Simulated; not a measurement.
A (100) slab of HfS (P-6m2 (No. 187)), 8 planes, outer planes S (top) and Hf (bottom), with 8 atoms (Hf4S4) in a surface cell of A = 11.444 Å², as cut from the bulk:

```
CELL_PARAMETERS angstrom
3.35843 0.00000 0.00000
0.00000 3.40749 0.00000
0.00000 0.00000 25.66444
ATOMIC_POSITIONS crystal
Hf 0.50000 0.00000 0.29223
S 0.50000 0.50000 0.36778
Hf 0.00000 0.00000 0.40556
S 0.00000 0.50000 0.48111
Hf 0.50000 0.00000 0.51889
S 0.50000 0.50000 0.59444
Hf 0.00000 0.00000 0.63222
S 0.00000 0.50000 0.70777
```

These are results of DFT PBEsol, scalar-relativistic, plane waves, PAW, not measurements. Cutoff 420 eV; k points 10×10×1 on the computed 8-atom cell (Γ-centred); Gaussian smearing, width 0.10 eV; no spin polarisation. The cell repeats along c with a dipole correction in the vacuum.

Against the same 8 atoms in the bulk, the slab as cut lies 4.794 eV higher and the relaxed slab 4.527 eV higher.

Task: Work out the surface energy before and after relaxation.

Result: The slab has two faces, so γ = (E_slab − N·E_bulk)/(2A), the mean of both. As cut: 4.794/(2 × 11.444) = 0.2095 eV/Å², and 1 eV/Å² = 16.02 J/m², so γ = 3.36 J/m². Relaxed: 4.527/(2 × 11.444) = 0.1978 eV/Å² = 3.17 J/m². Relaxation recovers 6 % of the cost of cutting.

Task: What is the ideal work of this cut, per area?

Result: Griffith's ideal work is 2γ: 6.71 J/m² if the new faces stay rigid, 6.34 J/m² if they relax. Other cuts parallel to this plane can cost less. One thickness was run, 8 planes, so γ can still shift with it.

The high cost of this cut follows from where it passes through the stacking. The Hf and S planes alternate between narrow and wide spacings, and both outer planes are attached to the slab across a wide one, so the cut has opened a narrow one. In the trigonal-prismatic framework, that severs twice as many Hf–S bonds as parting the crystal at a wide spacing, and leaves the outer atoms with only a minority of their bulk bonds. A parallel cut through the wide spacing would therefore probably be cheaper, and 6.34 J/m² should not be read as the cleavage energy preferred for this orientation.

Relaxation recovers only 6 % because small shifts of the outer planes can strengthen the remaining bonds but cannot replace the missing partners. The Hf and S faces also form a polar pair, whose charge imbalance the metallic Hf d electrons probably screen in part. Reconstructions that enlarge the surface cell, which could pair up undercoordinated atoms, remain untested.

Wall times, where recorded: PBEsol cell relaxation (2 atoms), 46 s; PBEsol single point (2 runs, 2 to 8 atoms), 22 to 96 s each; PBEsol relaxation (8 atoms), 9.5 min. They ran on one thread of various AMD EPYC and Arm Neoverse processors. Launch command of the longest: `dft run input.yaml --threads 1 --pin off --max-ram 2560MiB --backend cpu --events-out ev --progress --plain --runs-dir out`. Each time covers all that its run computed. The hosts were shared, and the program was a development build.
